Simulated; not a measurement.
## Ga2AsP: the effect of functional

The system is Ga2AsP.

```
As Ga P
1.0
     1.95192    1.12694    6.37419
    -1.95192    1.12694    6.37419
     0.00000   -2.25388    6.37419
As Ga P
1 2 1
Direct
  0.87507 0.87507 0.87507
  0.49751 0.49751 0.49751
  0.00244 0.00244 0.00244
  0.37498 0.37498 0.37498
```

The cell comes from a database or a generator and needn't be the stable form of this composition.

The cell isn't the ideal one: volume scaled by 0.98.

Alike in all runs:

| Quantity | Value |
| --- | --- |
| Program | unnamed code |
| Task | single point |
| Potentials or basis | built-in PAW |
| k mesh | 8 × 8 × 8 |
| Occupations | fermi-dirac, width 0.05 eV |
| Spin | no spin polarisation |

Question: One run gave: gap on the mesh 1.57 eV; pressure 1.7 GPa; largest force 0.03 eV/Å. Which functional did it use?
A. LDA
B. PBEsol
C. r2SCAN

Answer: C.

| functional | cutoff | gap on the mesh (eV) | pressure (GPa) | largest force (eV/Å) |
| --- | --- | --- | --- | --- |
| LDA | 420 eV (not typed: the program's choice for these potentials) | 0.94 | -1.0 | 0.02 |
| PBEsol | 420 eV (not typed: the program's choice for these potentials) | 1.06 | 1.2 | 0.04 |
| r2SCAN | 500 eV (not typed: the program's choice for these potentials) | 1.57 | 1.7 | 0.03 |

Caveats: the PAW data sets come from PBE, with cores solved anew for the run's functional, which leaves a small shift of forces and pressure.

A k mesh can miss the band edges.

Wall time of the runs with 4 atoms in the input: LDA single point, 8.7 s; PBEsol single point, 12 s; r2SCAN single point, 25 s. They ran on one thread of Intel Xeon at 2.3 GHz. Launch command: `dft run input.yaml --threads 1 --pin off --max-ram 3584MiB --backend cpu --events-out ev --progress --plain --runs-dir out`. Each time covers all that its run computed. The hosts were shared, so the times are rough. The program was a development build.
